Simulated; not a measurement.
Runs of the program on MoPd2. It takes space group Immm (No. 71, orthorhombic). Conventional cell: a = 2.747 Å, b = 3.944 Å, c = 8.228 Å, α = 90.00°, β = 90.00°, γ = 90.00°. Around Pd (site symmetry mm2) lie 7 Pd at 2.72 to 2.78 Å and 5 Mo at 2.75 to 2.76 Å. Around Mo (site symmetry mmm) lie 2 Mo at 2.75 Å and 10 Pd at 2.75 to 2.76 Å. The cell comes from a database or a generator and needn't be the stable form of this composition.

```csv
task,level,cutoff (eV),basis error allowed,pressure (GPa),largest force (eV/Å)
band structure,PBEsol,255,0.002 eV/atom,-5.3,0.02
band structure,LDA,254,0.002 eV/atom,-10.7,0.03
band structure,r2SCAN,255,0.002 eV/atom,(a),0.02
single point,PBEsol,274,0.001 eV/atom,-5.3,0.02
```

Alike in all rows: potentials or basis all-electron LAPW, scalar-relativistic; no spin polarisation; cell as given; k mesh 12 × 12 × 12; smearing fermi-dirac 0.05 eV.

Question: Fill in the values left out.

Answer: (a) -0.8.

Not every run made on this cell is shown here.

Time and hardware: 4 timed runs behind this (inputs of 3 atoms) took 2 to 3.5 min of wall time each, on 2 threads of Arm Neoverse V2 or Intel Xeon at 2.5 GHz (Skylake/Cascade Lake). The hosts were shared, and the program was a development build.
